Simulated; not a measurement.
A relaxation computed with an electronic-structure code, from input to last step.

```yaml
crystal:
  lattice:
    - [4.6534462377, 0.0, 0.0]
    - [-2.3267231188, 4.030002657, 0.0]
    - [0.0, 0.0, 5.382931]
  atoms:
    - { symbol: Li, position: [0.66666667, 0.33333333, 0.5] }
    - { symbol: Li, position: [0.33333333, 0.66666667, 0.5] }
    - { symbol: Li, position: [0.66666667, 0.33333333, 0.0] }
    - { symbol: Li, position: [0.33333333, 0.66666667, 0.0] }
    - { symbol: C, position: [0.0, 0.0, 0.75] }
    - { symbol: C, position: [0.0, 0.0, 0.25] }
    - { symbol: O, position: [0.0, 0.280091, 0.25] }
    - { symbol: O, position: [0.0, 0.719909, 0.75] }
    - { symbol: O, position: [0.719909, 0.719909, 0.25] }
    - { symbol: O, position: [0.280091, 0.280091, 0.75] }
    - { symbol: O, position: [0.280091, 0.0, 0.25] }
    - { symbol: O, position: [0.719909, 0.0, 0.75] }
basis:
  ecutwfc: 500
kpoints:
  mp_grid: { grid: [6, 6, 4] }
hamiltonian:
  xc: r2scan
scf:
  occupations: { method: gaussian, width: 0.1 }
  lower_state_search: "off"
output:
  forces: true
  stress: true
  eigenvalues: true
relax:
  adjacent_minimum: "off"
  f_tol: 0.04
  max_steps: 70
  cell: { stress_tol: 0.4 }
```

```bash
dft run input.yaml --threads 1 --pin off --max-ram 3072MiB --backend cpu --events-out ev --progress --plain --runs-dir out
```

Theory: DFT r2SCAN, scalar-relativistic, plane waves, PAW.

Of 5 frames 5 are shown, positions in Å and forces in eV/Å; the SCF threshold varies from step to step. Steps run on the plane waves of an earlier cell, with a Pulay correction in the pressure. The basis is chosen afresh for the last frame, the zero of the energies, and at times for earlier ones too; energy and pressure can step there, also at an unchanged geometry. Where two frames share a geometry here, they differ by under 2 meV/atom and 0.3 GPa.

```xyz
12
Lattice="4.6534 0.0000 0.0000 -2.3267 4.0300 0.0000 0.0000 0.0000 5.3829" Properties=species:S:1:pos:R:3:forces:R:3 pbc="T T T" step=1 free_energy_over_end_meV_per_atom=5.74 pressure_GPa=-5.70
Li    2.3267    1.3433    2.6915    0.0000    0.0000    0.0000
Li    0.0000    2.6867    2.6915    0.0000    0.0000    0.0000
Li    2.3267    1.3433    0.0000    0.0000    0.0000    0.0000
Li    0.0000    2.6867    0.0000    0.0000    0.0000    0.0000
C     0.0000    0.0000    4.0372    0.0000    0.0000    0.0000
C     0.0000    0.0000    1.3457    0.0000    0.0000    0.0000
O    -0.6517    1.1288    1.3457    0.3305   -0.5724    0.0000
O    -1.6750    2.9012    4.0372   -0.3305    0.5724    0.0000
O     1.6750    2.9012    1.3457    0.3305    0.5724    0.0000
O     0.6517    1.1288    4.0372   -0.3305   -0.5724    0.0000
O     1.3034    0.0000    1.3457   -0.6609    0.0000    0.0000
O     3.3501    0.0000    4.0372    0.6609    0.0000    0.0000
12
Lattice="4.6158 0.0000 0.0000 -2.3079 3.9974 0.0000 0.0000 0.0000 5.3478" Properties=species:S:1:pos:R:3:forces:R:3 pbc="T T T" step=2 free_energy_over_end_meV_per_atom=0.99 pressure_GPa=-2.36
Li    2.3079    1.3325    2.6739    0.0000    0.0000    0.0000
Li    0.0000    2.6650    2.6739    0.0000    0.0000    0.0000
Li    2.3079    1.3325    0.0000    0.0000    0.0000    0.0000
Li    0.0000    2.6650    0.0000    0.0000    0.0000    0.0000
C     0.0000    0.0000    4.0108    0.0000    0.0000    0.0000
C     0.0000    0.0000    1.3369    0.0000    0.0000    0.0000
O    -0.6472    1.1209    1.3369    0.0901   -0.1560    0.0000
O    -1.6608    2.8765    4.0108   -0.0901    0.1560    0.0000
O     1.6608    2.8765    1.3369    0.0901    0.1560    0.0000
O     0.6472    1.1209    4.0108   -0.0901   -0.1560    0.0000
O     1.2943    0.0000    1.3369   -0.1802    0.0000    0.0000
O     3.3215    0.0000    4.0108    0.1802    0.0000    0.0000
12
Lattice="4.5877 0.0000 0.0000 -2.2939 3.9731 0.0000 0.0000 0.0000 5.2793" Properties=species:S:1:pos:R:3:forces:R:3 pbc="T T T" step=3 free_energy_over_end_meV_per_atom=-0.22 pressure_GPa=0.22
Li    2.2939    1.3244    2.6397    0.0000    0.0000    0.0000
Li    0.0000    2.6487    2.6397    0.0000    0.0000    0.0000
Li    2.2939    1.3244    0.0000    0.0000    0.0000    0.0000
Li    0.0000    2.6487    0.0000    0.0000    0.0000    0.0000
C     0.0000    0.0000    3.9595    0.0000    0.0000    0.0000
C     0.0000    0.0000    1.3198    0.0000    0.0000    0.0000
O    -0.6450    1.1171    1.3198   -0.0111    0.0192    0.0000
O    -1.6489    2.8560    3.9595    0.0111   -0.0192    0.0000
O     1.6489    2.8560    1.3198   -0.0111   -0.0192    0.0000
O     0.6450    1.1171    3.9595    0.0111    0.0192    0.0000
O     1.2899    0.0000    1.3198    0.0221    0.0000    0.0000
O     3.2978    0.0000    3.9595   -0.0221    0.0000    0.0000
12
Lattice="4.5834 0.0000 0.0000 -2.2917 3.9693 0.0000 0.0000 0.0000 5.3005" Properties=species:S:1:pos:R:3:forces:R:3 pbc="T T T" step=4 free_energy_over_end_meV_per_atom=-0.24 pressure_GPa=0.06
Li    2.2917    1.3231    2.6503    0.0000    0.0000    0.0000
Li    0.0000    2.6462    2.6503    0.0000    0.0000    0.0000
Li    2.2917    1.3231    0.0000    0.0000    0.0000    0.0000
Li    0.0000    2.6462    0.0000    0.0000    0.0000    0.0000
C     0.0000    0.0000    3.9754    0.0000    0.0000    0.0000
C     0.0000    0.0000    1.3251    0.0000    0.0000    0.0000
O    -0.6451    1.1173    1.3251    0.0014   -0.0025    0.0000
O    -1.6466    2.8520    3.9754   -0.0014    0.0025    0.0000
O     1.6466    2.8520    1.3251    0.0014    0.0025    0.0000
O     0.6451    1.1173    3.9754   -0.0014   -0.0025    0.0000
O     1.2902    0.0000    1.3251   -0.0029    0.0000    0.0000
O     3.2932    0.0000    3.9754    0.0029    0.0000    0.0000
12
Lattice="4.5834 0.0000 0.0000 -2.2917 3.9693 0.0000 0.0000 0.0000 5.3005" Properties=species:S:1:pos:R:3:forces:R:3 pbc="T T T" step=5 free_energy_over_end_meV_per_atom=0.00 pressure_GPa=0.08
Li    2.2917    1.3231    2.6503    0.0000    0.0000    0.0000
Li    0.0000    2.6462    2.6503    0.0000    0.0000    0.0000
Li    2.2917    1.3231    0.0000    0.0000    0.0000    0.0000
Li    0.0000    2.6462    0.0000    0.0000    0.0000    0.0000
C     0.0000    0.0000    3.9754    0.0000    0.0000    0.0000
C     0.0000    0.0000    1.3251    0.0000    0.0000    0.0000
O    -0.6451    1.1173    1.3251    0.0010   -0.0017    0.0000
O    -1.6466    2.8520    3.9754   -0.0010    0.0017    0.0000
O     1.6466    2.8520    1.3251    0.0010    0.0017    0.0000
O     0.6451    1.1173    3.9754   -0.0010   -0.0017    0.0000
O     1.2902    0.0000    1.3251   -0.0020    0.0000    0.0000
O     3.2932    0.0000    3.9754    0.0020    0.0000    0.0000
```

The run took 58 s on 1 thread of Arm Neoverse V1 (shared host), peak memory 0.61 GiB.

The k mesh is coarse.